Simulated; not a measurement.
IF7: a ladder of calculations

Cell of run 1: a computed structure from the Materials Project (it need not be an observed phase).

Space group Aea2 (No. 41); a = 8.9071, b = 8.5662, c = 6.0269 Å.

| site | Wyckoff | site symmetry | x | y | z |
| --- | --- | --- | --- | --- | --- |
| I | 4a | ..2 | 0.0000 | 0.0000 | 0.6332 |
| F3 | 8b | 1 | 0.8912 | 0.1756 | 0.7249 |
| F4 | 8b | 1 | 0.4040 | 0.9175 | 0.8822 |
| F6 | 8b | 1 | 0.3374 | 0.1281 | 0.1404 |
| F11 | 4a | ..2 | 0.0000 | 0.0000 | 0.9435 |

One atom of each set is listed; the run and its k-mesh use a cell of 16 atoms with edges of 8.91, 5.24, 5.24 Å.

All runs are DFT with the program (plane waves and PAW, scalar-relativistic unless spin–orbit coupling is named, Γ-centred meshes, Fermi–Dirac smearing where given) in this cell.

Run 1: PBE, atoms as given; 420 eV, 3×4×4 k-points, smearing 0.02 eV.
Run 2: r2SCAN, atoms as given; 500 eV, 3×4×4 k-points, smearing 0.02 eV.
Run 3: PBE with spin–orbit coupling, atoms as given; 420 eV, 3×4×4 k-points, smearing 0.02 eV.

```json
{"run": "1", "I V_zz (η)": "5.53 (0.12)", "F3 V_zz (η)": "24.7 (0.27)", "F4 V_zz (η)": "25.0 (0.28)", "F6 V_zz (η)": "24.2 (0.11)", "F11 V_zz (η)": "24.8 (0.28)"}
{"run": "2", "I V_zz (η)": "6.02 (0.12)", "F3 V_zz (η)": "25.4 (0.28)", "F4 V_zz (η)": "25.6 (0.28)", "F6 V_zz (η)": "24.9 (0.11)", "F11 V_zz (η)": "25.4 (0.29)"}
{"run": "3", "I V_zz (η)": "?", "F3 V_zz (η)": "?", "F4 V_zz (η)": "?", "F6 V_zz (η)": "?", "F11 V_zz (η)": "?"}
```

V_zz in 10²¹ V/m².

(1) Estimate the row of run 3.

Answers

(1) I: 5.53 (0.12); F3: 24.8 (0.27); F4: 25.0 (0.28); F6: 24.2 (0.11); F11: 24.8 (0.28). It lies nearest to run 1, from whose tensors on these sites it differs by 0.05 at most (largest principal value of the difference, on F6). Taken one at a time, the functional (r2SCAN with its higher cutoff) moves the tensors on these sites by up to 0.74 (largest principal value of the change, on F6), spin–orbit coupling by 0.05 (F6).

With these PAW files V_zz is typically within 2 to 3 % of all-electron values, but misses above 10 % occur on I. In runs 1, 3 the atoms aren't at the calculated equilibrium (largest force 0.86, 0.88 eV/Å). The cell isn't the equilibrium one in runs 1, 3 (calculated pressure 6, 7 GPa), and the entry's cell may itself be off.

Run times: 3 timed runs behind this (inputs of 16 atoms) took 53 s to 7.8 min of wall time each, on one thread of Arm Neoverse V1. Launch command: `dft run input.yaml --threads 1 --pin off --max-ram 2560MiB --backend cpu --events-out ev --progress --plain --runs-dir out`. The hosts were shared, so the times are rough. The program was a development build.
